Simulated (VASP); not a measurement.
Runs of VASP 6.6.1 on CsI. All rows change the cell; the cell of one of them follows. Symmetry: P4/mmm, No. 123, tetragonal system. The conventional cell has a = 4.567 Å, b = 4.567 Å, c = 4.932 Å, α = 90.00°, β = 90.00°, γ = 90.00°. Cs (site symmetry 4/mmm) is surrounded by 8 I at 4.06 Å. Around I (site symmetry 4/mmm) lie 8 Cs at 4.06 Å. 

```csv
cell,gap on the mesh (eV),pressure (GPa)
"strain +0.000 along x and y, +0.080 along z, atoms carried along",3.11,(a)
"strain -0.080 along x and y, +0.080 along z, atoms carried along",2.86,-0.3
"strain +0.000 along x and y, -0.080 along z, atoms carried along",3.34,(c)
"strain +0.080 along x and y, +0.080 along z, atoms carried along",2.93,(b)
```

Alike in all rows: task single point; level LDA; potentials or basis VASP PAW LDA potentials, release 64 (Cs_sv, I); no spin polarisation; k mesh 6 × 6 × 6; cutoff (eV) 520; smearing gaussian 0.05 eV.

Question: Fill in the values left out.

Answer: (a) -1.9; (b) -2.4; (c) -0.4.

Caveats: spin-orbit coupling is left out, which moves the levels of the heavy elements.

A k mesh can miss the band edges, and the runs leave out spin-orbit coupling on Cs, I.

Cost: 4 timed runs behind this (LDA single point; inputs of 2 atoms) took 20 to 31 s of wall time each, on one MPI rank of Intel Xeon Platinum 8488C (Sapphire Rapids). Launch command: `mpirun -np 1 vasp_std > vasp.out`. The hosts were shared with other jobs, which can slow a run.
